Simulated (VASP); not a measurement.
A run of VASP 6.6.1 is set up as follows.

The input POSCAR:

```
AlPt
1.0
    4.8789320700      0.0000000000      0.0000000000
    0.0000000000      4.8789320700      0.0000000000
    0.0000000000      0.0000000000      4.8789320700
Pt Al
4 4
Direct
    0.8449369400      0.6550630600      0.3449369400
    0.6550630600      0.3449369400      0.8449369400
    0.3449369400      0.8449369400      0.6550630600
    0.1550630600      0.1550630600      0.1550630600
    0.1559679000      0.3440321000      0.6559679000
    0.3440321000      0.6559679000      0.1559679000
    0.6559679000      0.1559679000      0.3440321000
    0.8440321000      0.8440321000      0.8440321000
```

Contents of INCAR.step1:

```
SYSTEM = AlPt
PREC = Accurate
ENCUT = 600
EDIFF = 1E-7
ISMEAR = -1
SIGMA = 0.05
LREAL = .False.
LASPH = .True.
NELM = 100
ALGO = Fast
ISIF = 2
LWAVE = .False.
LCHARG = .True.
LMAXMIX = 4
GGA = PE
```

KPOINTS.step1

```
regular mesh
0
Gamma
  5 5 5
  0 0 0
```

INCAR.step2

```
SYSTEM = AlPt
PREC = Accurate
ENCUT = 600
EDIFF = 1E-7
ISMEAR = 0
SIGMA = 0.05
LREAL = .False.
LASPH = .True.
NELM = 100
ALGO = Fast
ISIF = 2
LWAVE = .False.
LCHARG = .False.
LMAXMIX = 4
GGA = PE
ICHARG = 11
```

Contents of KPOINTS.step2:

```
path GXMGRX,MR
10
line-mode
reciprocal
 0.0000000000  0.0000000000  0.0000000000  G
 0.0000000000  0.5000000000  0.0000000000  X

 0.0000000000  0.5000000000  0.0000000000  X
 0.5000000000  0.5000000000  0.0000000000  M

 0.5000000000  0.5000000000  0.0000000000  M
 0.0000000000  0.0000000000  0.0000000000  G

 0.0000000000  0.0000000000  0.0000000000  G
 0.5000000000  0.5000000000  0.5000000000  R

 0.5000000000  0.5000000000  0.5000000000  R
 0.0000000000  0.5000000000  0.0000000000  X

 0.5000000000  0.5000000000  0.0000000000  M
 0.5000000000  0.5000000000  0.5000000000  R
```

Potentials or basis: VASP PAW PBE potentials, release 64 (Pt, Al).

Run with:

```console
$ cat potpaw_PBE.64/Pt/POTCAR potpaw_PBE.64/Al/POTCAR > POTCAR
$ cp INCAR.step1 INCAR
$ cp KPOINTS.step1 KPOINTS
$ mpirun -np 1 vasp_std > vasp.out
$ cp INCAR.step2 INCAR
$ cp KPOINTS.step2 KPOINTS
$ mpirun -np 1 vasp_std > vasp.out
```

Q: Predict the band gap along the path.

A: None (metal or under the smearing width).

Levels at the corners of the path, in eV from the Fermi level:
```csv
point,band 22,band 23,band 24,band 25,band 26,band 27,band 28,band 29,band 30,band 31
Γ,-1.77,-1.77,-1.77,-0.26,-0.26,-0.26,4.15,4.15,4.16,4.34
X,-2.35,-1.54,-1.54,-0.71,-0.71,1.20,1.20,2.67,2.67,4.45
X,-2.35,-1.54,-1.54,-0.71,-0.71,1.20,1.20,2.67,2.67,4.45
M,-2.42,-2.22,-2.22,0.33,0.33,1.26,1.26,2.76,2.77,3.19
M,-2.42,-2.22,-2.22,0.33,0.33,1.26,1.26,2.76,2.77,3.19
Γ,-1.77,-1.77,-1.77,-0.26,-0.26,-0.26,4.15,4.15,4.24,4.32
Γ,-1.77,-1.77,-1.77,-0.26,-0.26,-0.26,4.15,4.15,4.16,4.32
R,-2.52,-2.52,-2.52,-0.84,-0.84,-0.84,-0.84,6.48,6.48,6.48
R,-2.52,-2.52,-2.52,-0.84,-0.84,-0.84,-0.84,6.48,6.48,6.48
X,-2.35,-1.54,-1.54,-0.71,-0.71,1.20,1.20,2.67,2.67,4.45
M,-2.42,-2.22,-2.22,0.33,0.33,1.26,1.26,2.76,2.77,3.19
R,-2.52,-2.52,-2.52,-0.84,-0.84,-0.84,-0.84,6.48,6.48,6.48
```

Caveat: the log is that of the step along the path at fixed density, whose energy, stress, charges and moments have no meaning; spin-orbit coupling is left out, which moves the levels of the heavy elements.

The PBE band structure behind this (8 atoms in its input) needed 3.8 min on one MPI rank of Intel Xeon Platinum 8488C (Sapphire Rapids). The host was shared, so the time is rough.
